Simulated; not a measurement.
**Compressing MoC: a fit and a missing row**

MoC, P-6m2, a = 2.916 Å, c = 2.824 Å. The structure is a Materials Project entry; whether it is the stable form wasn't checked. The program: PBE, PAW, 420 eV, Γ-centred 18×18×14 mesh on 2 atoms, Gaussian smearing 0.10 eV; no spin polarisation. Shape and atoms are relaxed at each volume; pressure is positive in compression.

| V (Å³/atom) | P (GPa) |
| --- | --- |
| 9.153 | 57.97 |
| 9.465 | 39.87 |
| 9.777 | ? |
| 10.089 | 11.25 |
| 10.401 | 0.01 |
| 10.713 | -9.58 |
| 11.025 | -17.75 |
| 11.441 | -26.78 |

**Question.** Take V0 = 10.401 Å³/atom, count pressures from its P0 = 0.01 GPa, fit the third-order Birch–Murnaghan form to the other rows, and predict the missing pressure.

**Answer.** With the Eulerian strain f = ½[(V0/V)^(2/3) − 1] and y = (P − P0)/[3f(1 + 2f)^(5/2)], the form is the line y = B0 + 1.5 B0 (B0′ − 4) f. Rows (f, y): 0.04447, 351.1; 0.03244, 350.0; 0.01026, 347.1; -0.00976, 344.1; -0.01905, 342.5; -0.03078, 340.1. Means f = 0.004597, y = 345.82; Σ(Δf)² = 0.004414, ΣΔfΔy = 0.6397; the slope is their ratio. y = 345.2 + 144.9 f GPa, so B0 = 345.2 GPa and B0′ = 4 + 2 × (144.9)/(3 × 345.2) = 4.28. At V = 9.777, f = 0.02105, y = 348.25 and P = 24.39 GPa. The run gave 24.43 GPa, so the fit is 0.04 GPa too low, within the rms miss on the fitted rows (0.04 GPa).

Wall time of the runs with 2 atoms in the input, where recorded: PBE cell relaxation, 55 s; PBE fixed-volume relaxation (7 runs), 61 to 70 s each. They ran on one thread (processor not recorded). Each time covers all that its run computed. The program was a development build.
